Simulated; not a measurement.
Response of BaO to small distortions

```
Ba O
1.0
     0.00000    2.75000    2.75000
     2.75000    0.00000    2.75000
     2.75000    2.75000    0.00000
Ba O
1 1
Direct
  0.00000 0.00000 0.00000
  0.50000 0.50000 0.50000
```

Atoms are numbered in the order listed.

Conventional cell: a = 5.500 Å, b = 5.500 Å, c = 5.500 Å, α = 90.00°, β = 90.00°, γ = 90.00°. Ba (atom 1) has 6 O at 2.75 Å as nearest neighbours. Around O (atom 2) lie 6 Ba at 2.75 Å.

The geometry is COD entry 5910030, unchecked; take it as a test cell. It differs from other determinations.

Spin–orbit coupling is left out, though it moves levels of the heavy atoms by tenths of an eV or more.

Computed with DFT, LDA, all-electron LAPW, scalar-relativistic.

The runs use a Γ-centred 8×8×8 k mesh, Fermi–Dirac smearing of 0.02 eV, basis error target 0.5 meV/atom, no spin polarisation.

The unchanged cell is at -2.85 GPa.

x, y and z are the Cartesian axes of the cell as listed; fractional coordinates follow a strain, and an engineering shear is twice the off-diagonal strain component.

Q: With this change (equal xy, yz and zx engineering shear strains of -3 %), what becomes of the energy and stress and gap?

A: Energy change +6 meV/atom; stress change (xx, yy, zz, yz, xz, xy) -0.06, -0.06, -0.06, 0.98, 0.98, 0.98 GPa, compression positive; gap on the k mesh 1.83 → 1.83 eV.

Q: With this change (equal xy, yz and zx engineering shear strains of -1 %), what becomes of the energy and stress and gap?

A: Energy change under 1 meV/atom; stress change (xx, yy, zz, yz, xz, xy) -0.01, -0.01, -0.01, 0.35, 0.35, 0.35 GPa, compression positive; gap on the k mesh 1.83 → 1.83 eV.

Q: With this change (equal xy, yz and zx engineering shear strains of +2 %), what becomes of the energy and stress and gap?

A: Energy change +3 meV/atom; stress change (xx, yy, zz, yz, xz, xy) -0.02, -0.02, -0.02, -0.75, -0.75, -0.75 GPa, compression positive; gap on the k mesh 1.83 → 1.83 eV.

With equal xy, yz and zx engineering shear strains of -2 %: energy change +3 meV/atom; stress change (xx, yy, zz, yz, xz, xy) -0.03, -0.03, -0.03, 0.67, 0.67, 0.67 GPa, compression positive; gap on the k mesh 1.83 → 1.83 eV.

Q: With this change (equal xy, yz and zx engineering shear strains of +1 %), what becomes of the energy and stress and gap?

A: Energy change under 1 meV/atom; stress change (xx, yy, zz, yz, xz, xy) -0.01, -0.01, -0.01, -0.37, -0.37, -0.37 GPa, compression positive; gap on the k mesh 1.83 → 1.83 eV.

With equal xy, yz and zx engineering shear strains of +3 %: energy change +6 meV/atom; stress change (xx, yy, zz, yz, xz, xy) -0.06, -0.06, -0.06, -1.16, -1.16, -1.16 GPa, compression positive; gap on the k mesh 1.83 → 1.83 eV.

Timing: 7 timed runs behind this (inputs of 2 atoms) needed 6.6 to 11 s of wall time each (median 9.2 s), on one thread of Intel Xeon 6975P-C (Granite Rapids). Launch command: `dft run input.yaml --threads 1 --pin off --max-ram 3072MiB --backend cpu --events-out ev --progress --plain --runs-dir out`. The hosts were shared, so the times are rough. The program was a development build.
